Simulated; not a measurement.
**Barrier of one jump, Ru in Ti**

Level of theory: DFT PBE, scalar-relativistic, plane waves, PAW. (420 eV cutoff, 4×4×4 k-mesh, shifted by half a step, Gaussian smearing of 0.10 eV, no spin polarisation)

Host crystal, relaxed:

```cif
data_structure
_symmetry_space_group_name_H-M 'P 1'
_symmetry_Int_Tables_number 1
_cell_length_a 4.5795
_cell_length_b 4.5795
_cell_length_c 2.8322
_cell_angle_alpha 90.000
_cell_angle_beta 90.000
_cell_angle_gamma 120.000
_cell_volume 51.44
loop_
_atom_site_label
_atom_site_type_symbol
_atom_site_fract_x
_atom_site_fract_y
_atom_site_fract_z
_atom_site_occupancy
Ti1 Ti 0.00000 0.00000 0.00000 1
Ti2 Ti 0.33333 0.66667 0.50000 1
Ti3 Ti 0.66667 0.33333 0.50000 1
```

In a supercell of 18 host sites, Ru trades places with a neighbouring Ti vacancy, moving 3.58 Å between the relaxed ends. Climbing-image nudged elastic band at fixed cell with images 0 (start) to 6 (end), the path measured over all atoms, converged to 0.05 eV/Å; the order of the saddle wasn't checked, and the small cell leaves errors of about a tenth of an eV.

Supercell rows in host cell vectors: 0 1 -2; 1 0 -2; -1 -1 -2. Ru was set at (0.000, 0.000, 0.000) of the host cell.

At the relaxed start Ru has 1 Ti at 2.52 Å, 6 Ti at 2.78 Å.

Problem. How high is the barrier, and where does the atom pass?

Solution. 1.45 eV at image 3, where Ru has 6 Ti at 2.66 Å.

Cost: 1 run of about 68 core-minutes, on Arm Neoverse V1 (shared hosts).